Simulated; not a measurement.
YN with Be replacing Y: Gradients around a point defect

Defect: Be replacing Y, cell charge -1, 54 atoms; a supercell of YN (rock salt type, Fm-3m) built from a computed structure from the Materials Project (it need not be an observed phase), with the ions relaxed around the defect (PBE).

```cif
data_Y26BeN27
_symmetry_space_group_name_H-M 'Fm-3m'
_symmetry_Int_Tables_number 225
_cell_length_a 14.6902
_cell_length_b 14.6902
_cell_length_c 14.6902
_cell_angle_alpha 90.000
_cell_angle_beta 90.000
_cell_angle_gamma 90.000
loop_
_atom_site_label
_atom_site_type_symbol
_atom_site_symmetry_multiplicity
_atom_site_Wyckoff_symbol
_atom_site_fract_x
_atom_site_fract_y
_atom_site_fract_z
Be Be 4 a 0.0000 0.0000 0.0000
Y2 Y 48 h 0.1643 0.1643 0.0000
Y5 Y 32 f 0.3336 0.1664 0.1664
Y15 Y 24 e 0.5000 0.5000 0.3329
N28 N 32 f 0.1663 0.1663 0.1663
N30 N 24 e 0.5000 0.5000 0.1678
N32 N 48 i 0.5000 0.3334 0.3334
N41 N 4 b 0.5000 0.5000 0.5000
```

One atom of each set is listed; the run and its k-mesh use a cell of 54 atoms with edges of 10.39, 10.39, 10.39 Å.

Level of theory: DFT, PBE, plane waves and PAW, scalar-relativistic, 420 eV cutoff, Γ-centred 2×2×2 k-points, Fermi–Dirac smearing 0.01 eV, cell charge -1.

C_Q = eQV_zz/h, which is 24.18 MHz for Q = 1 b and V_zz = 10²¹ V/m²; η = (V_xx − V_yy)/V_zz.

Moments used: Q(9Be) = 52.88 mb; Q(14N) = 20.44 mb. A dash for C_Q marks nuclei without such a moment.

**Question.** What gradients do the nuclei at and around the defect feel?

**Answer.** The run is not spin-polarised.

```json
{"site": "Be", "atoms alike": "1", "distance (Å)": "0.00", "V_zz (10²¹ V/m²)": "0.00", "η": "–", "C_Q (MHz)": "0"}
{"site": "N30", "atoms alike": "6", "distance (Å)": "2.47", "V_zz (10²¹ V/m²)": "2.41", "η": "0.00", "C_Q (MHz)": "1.19"}
{"site": "Y2", "atoms alike": "12", "distance (Å)": "3.41", "V_zz (10²¹ V/m²)": "0.44", "η": "0.49", "C_Q (MHz)": "–"}
{"site": "N28", "atoms alike": "8", "distance (Å)": "4.23", "V_zz (10²¹ V/m²)": "0.012", "η": "0.00", "C_Q (MHz)": "0.006"}
{"site": "Y15", "atoms alike": "6", "distance (Å)": "4.89", "V_zz (10²¹ V/m²)": "0.67", "η": "0.00", "C_Q (MHz)": "–"}
{"site": "N32", "atoms alike": "12", "distance (Å)": "5.48", "V_zz (10²¹ V/m²)": "0.16", "η": "0.01", "C_Q (MHz)": "0.077"}
{"site": "Y5", "atoms alike": "8", "distance (Å)": "6.00", "V_zz (10²¹ V/m²)": "0.14", "η": "0.00", "C_Q (MHz)": "–"}
{"site": "N41", "atoms alike": "1", "distance (Å)": "7.35", "V_zz (10²¹ V/m²)": "0.00", "η": "–", "C_Q (MHz)": "0"}
```

In the pure host every site is cubic and has no gradient, so all of these come from the defect and its images; values under about 0.05 can also be noise of the relaxation.

The impurity has 6 N at 2.47 Å.

The defect repeats with the cell of 54 atoms, so it feels its images. N32, Y5 and N41 lie about as near to a second image as to the first, so V_zz and η there (zeros too) aren't those beside a lone defect. The relaxation keeps the site symmetry m-3m of the start, so the impurity can't leave its site; a start off the site could end lower. A uniform background compensates the cell's charge. Without spin–orbit coupling (the program notes it for Y) the gradients can shift by some per cent, and by up to a factor of two as the program warns. With a gap of 0.3 eV on this mesh, small gradients can still move by 0.1 × 10²¹ V/m² or more as the k-mesh gets denser.

The run behind this (54 atoms in its input) took 3 min of wall time on one thread of Arm Neoverse V2. Command: `dft run input.yaml --threads 1 --pin off --max-ram 3072MiB --backend cpu --events-out ev --progress --plain --runs-dir out`. The machine was shared, so the time is rough. The program was a development build.
